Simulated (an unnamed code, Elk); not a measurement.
# Where the states of Be lie

```
Be
1.0
     2.29950    0.00000    0.00000
    -1.14975    1.99143    0.00000
     0.00000    0.00000    3.60090
Be
2
Direct
  0.33333 0.66667 0.25000
  0.66667 0.33333 0.75000
```

The cell comes from COD entry 9012017, which wasn't checked; take it as a given geometry. It was measured hot, at 658 K.

Level of theory: DFT, PBE, all-electron APW+lo, Dirac cores, scalar-relativistic bands (Elk 11.2.3 with local patches).

Sampling and basis: a Γ-centred 14×14×8 k mesh, Fermi–Dirac smearing of 0.0272 eV, R·Kmax = 8 on the mean sphere radius, lmax = 10, no spin polarisation; the unnamed code's LAPW agrees with Elk's plain run of this crystal in finding no gap (where the two part, Elk's levels and gaps are left out).

States per eV and cell, averaged over 0.4 eV, from -5.9 to 3.9 eV, with energies (bin centres) from the Fermi level; empty bins are left out. The partial columns, the largest 4 alone, are parts inside the muffin-tin spheres by angular momentum, or the part between the spheres (interstitial), summed over atoms of an element.

```tsv
E (eV)	total	interstitial	Be p	Be s	Be d
-5.8	0.44	0.25	0.11	0.07	0.00
-5.4	0.48	0.28	0.13	0.07	0.00
-5.0	0.53	0.30	0.16	0.07	0.01
-4.7	0.54	0.31	0.17	0.06	0.01
-4.3	0.55	0.31	0.18	0.05	0.01
-3.9	0.53	0.30	0.19	0.04	0.01
-3.5	0.51	0.28	0.19	0.03	0.01
-3.1	0.54	0.30	0.20	0.03	0.01
-2.7	0.58	0.32	0.21	0.04	0.01
-2.3	0.53	0.29	0.20	0.03	0.01
-2.0	0.48	0.26	0.18	0.03	0.01
-1.6	0.45	0.24	0.17	0.03	0.01
-1.2	0.30	0.16	0.12	0.02	0.01
-0.8	0.19	0.10	0.08	0.01	0.01
-0.4	0.12	0.07	0.05	0.00	0.00
0.0	0.12	0.06	0.05	0.00	0.00
0.4	0.11	0.06	0.04	0.00	0.00
0.7	0.13	0.07	0.05	0.01	0.01
1.1	0.28	0.15	0.09	0.02	0.01
1.5	0.68	0.36	0.19	0.09	0.04
1.9	0.98	0.52	0.27	0.13	0.05
2.3	0.77	0.41	0.23	0.09	0.04
2.7	0.56	0.30	0.17	0.06	0.03
3.1	0.49	0.25	0.15	0.05	0.03
3.4	0.46	0.24	0.14	0.05	0.03
3.8	0.50	0.26	0.16	0.05	0.03
```

Question: Which of the resolved shells contributes most within 0.3 eV of the Fermi level?

Answer: Be p, with 39 % of all states there; Be d follows with 4 %.

Wall-clock times with 2 atoms in the input: unnamed code, 8.7 s on one thread of Arm Neoverse V1. The hosts were shared with other jobs. The unnamed code was a development build.
